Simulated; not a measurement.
# ScAg: energy less free atoms and pressure against volume scale

All results are calculated. Periodic Kohn-Sham DFT of a crystal at fixed atoms, scaled to volume_scale times the given cell; pressure positive in compression, energy less spherical unpolarised free atoms, largest_vzz the field gradient of largest size among the nuclei.

The cell before it is scaled or strained (space group Pm-3m, No. 221):
```
cell vectors (Å)
   3.4120     0.0000     0.0000
   0.0000     3.4120     0.0000
   0.0000     0.0000     3.4120
atoms (fractions of the cell vectors)
Sc  0.50000  0.50000  0.50000
Ag  0.00000  0.00000  0.00000
```

Settings of every row: method all-electron LAPW; functional PBEsol; relativity scalar; k mesh 10x10x10; filling fermi-dirac; smearing width 0.05 eV; basis error target 0.5 meV/atom; nucleus gaussian.

Atom start moment: 0 on all atoms.

```
row  volume scale  V (Å³/atom)  energy less free atoms (eV/atom)  pressure (GPa)
  1          0.94       18.669                           -4.4082           3.682
  2          0.96       19.066                           -4.4146           1.509
  3          0.98       19.464                           -4.4159          -0.433
  4          0.99       19.662                                 ?               ?
  5             1       19.861                           -4.4126          -2.168
  6          1.01       20.059                           -4.4094          -2.964
  7          1.02       20.258                           -4.4053          -3.716
  8          1.04       20.655                           -4.3943          -5.096
  9          1.06       21.052                           -4.3801          -6.325
```

Question: what energy less free atoms and pressure should row 4 give?

Worked fit of energy less free atoms. Take u = (V_r/V)^(2/3) − 1 with V_r = 19.96 Å³ an atom, which is twice the finite (Eulerian) strain; such expansions in the strain, on which the Birch-Murnaghan equation of state is built, carry the rest volume and the bulk modulus. The shown rows have u = 0.04559, 0.03102, 0.01692, 0.00332, -0.00329, -0.00983, -0.02256, -0.03489. Least squares give energy less free atoms = −4.41114 − 0.4815 × u + 11.818 × u² + 3.5 × u³ eV/atom; a parabola predicts inner rows, each left out in turn, worse (root mean square 6.2e-05 against 2.7e-05 eV/atom). All shown rows lie on it to the printed digit. Its lowest point lies at u = 0.0202, or V = 19.37 Å³ an atom, and the curvature there gives the bulk modulus at fixed shape and fractions, B = (4/9)(1 + u)² E″(u)/V = 92.1 GPa. The withheld row has u = 0.01008, so the fit gives −4.41114 − 0.4815 × (0.01008) + 11.818 × (0.01008)² + 3.5 × (0.01008)³ = -4.4148 eV/atom.

The calculation gave -4.4148 eV/atom. The fit meets it to the printed digit.

Worked fit of pressure. Take u = (V_r/V)^(2/3) − 1 with V_r = 19.96 Å³ an atom, which is twice the finite (Eulerian) strain; such expansions in the strain, on which the Birch-Murnaghan equation of state is built, carry the rest volume and the bulk modulus. The shown rows have u = 0.04559, 0.03102, 0.01692, 0.00332, -0.00329, -0.00983, -0.02256, -0.03489. Least squares give pressure = −2.5713 + 120.043 × u + 364.96 × u² + 228 × u³ GPa; a parabola predicts inner rows, each left out in turn, worse (root mean square 0.0039 against 0.0019 GPa). The rows lie off it by 0.000, -0.001, 0.002, 0.001, -0.002, 0.000, 0.000, 0.000. The pressure vanishes at u = 0.0202, or V = 19.37 Å³ an atom, and there the bulk modulus at fixed shape and fractions is B = −V dP/dV = (2/3)(1 + u) dP/du = 91.8 GPa. The withheld row has u = 0.01008, so the fit gives −2.5713 + 120.043 × (0.01008) + 364.96 × (0.01008)² + 228 × (0.01008)³ = -1.324 GPa.

The calculation gave -1.325 GPa. The fit lies 0.001 GPa (0.01 % of the column's range) above it, one unit of the last digit.

Time and hardware: 9 timed runs behind this (inputs of 2 atoms) took 9.9 to 15 s of wall time each (median 14 s), on one thread of Arm Neoverse V1 or Intel Xeon 6975P-C (Granite Rapids). Launch command: `dft run input.yaml --threads 1 --pin off --max-ram 3072MiB --backend cpu --events-out ev --progress --plain --runs-dir out`. The hosts were shared, so the times are rough. The program was a development build.
